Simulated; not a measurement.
Property card for MgCO₃

These are results of an electronic-structure code, DFT PBE, scalar-relativistic, plane waves, PAW, not measurements.

Settings: cutoff 420 eV, Γ-centred mesh 6×6×6 on the computed 10-atom cell, Gaussian smearing of 0.02 eV; no spin polarisation.

The structure is relaxed at this level of theory with its symmetry kept. Whether it is the stable form of this composition wasn't checked.

```
Mg C O
1.0
     2.34347    1.35300    5.07394
    -2.34347    1.35300    5.07394
     0.00000   -2.70601    5.07394
Mg C O
2 2 6
Cartesian
  0.0000 0.0000 0.0000
  0.0000 0.0000 7.6109
  0.0000 0.0000 3.8055
  0.0000 0.0000 11.4164
  -1.0497 1.3530 8.8794
  -0.6469 -1.5856 8.8794
  1.6966 0.2326 8.8794
  1.0497 -1.3530 6.3424
  0.6469 1.5856 6.3424
  -1.6966 -0.2326 6.3424
```

| Property | Result |
| --- | --- |
| Space group | R-3c (No. 167) |
| Volume per atom | 9.65 Å³ |
| Formation energy from the elements' standard states (uncorrected) | -2.032 eV/atom |
| Kohn–Sham band gap | 5.02 eV |
| Löwdin character of the top 1 eV of the valence band | O 2p 98 % |
| Löwdin character of the lowest 1 eV of the conduction band | C 2p 53 %, O 2p 37 %, unprojected 5 % |
| Bader charges (e) | Mg (2 in the cell) 1.76, C (2 in the cell) 2.21, O (6 in the cell) -1.32 |

Cost: 1 run of about 1.6 core-minutes, on Arm Neoverse V2 (shared hosts).